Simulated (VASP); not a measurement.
LuH2:

```
Lu H
1.0
     0.00000    2.49219    2.49219
     2.49219    0.00000    2.49219
     2.49219    2.49219    0.00000
Lu H
1 2
Direct
  0.00000 0.00000 0.00000
  0.25000 0.25000 0.25000
  0.75000 0.75000 0.75000
```

```yaml
Program: VASP 6.6.1
Task: relaxation of cell and atoms
Functional: PBE
Potentials_or_basis: VASP PAW PBE potentials, release 64 (Lu, H)
Cutoff: 600 eV
k_mesh: 12 × 12 × 12
Occupations: fermi-dirac, width 0.1 eV
Spin: no spin polarisation
```

At the start: pressure 2.4 GPa; volume 10.32 Å³/atom.

Question: Where does the relaxation end?

Answer: Over 3 steps the energy falls by 2.0 meV/atom and the volume is 10.60 Å³/atom (+2.7 %); space group Fm-3m (No. 225, to 0.05 Å).

Step by step:
```csv
step,energy change (eV),largest force (eV/Å),pressure (GPa),volume (Å³)
1,0.0000,0.0000,2.43,30.96
2,-0.0060,0.0000,0.34,31.67
3,-0.0061,0.0000,-0.06,31.79
```

Final structure:
```yaml
crystal:
  lattice:
    - [0.00000, 2.51438, 2.51438]
    - [2.51438, 0.00000, 2.51438]
    - [2.51438, 2.51438, 0.00000]
  atoms:
    - { symbol: Lu, position: [0.00000, 0.00000, 0.00000] }
    - { symbol: H, position: [0.25000, 0.25000, 0.25000] }
    - { symbol: H, position: [0.75000, 0.75000, 0.75000] }
```

Time and hardware: the PBE cell relaxation behind this (3 atoms in its input) took 85 s on one MPI rank of Intel Xeon Platinum 8559C (Emerald Rapids). Command: `mpirun -np 1 vasp_std > vasp.out`. The host was shared with other jobs.
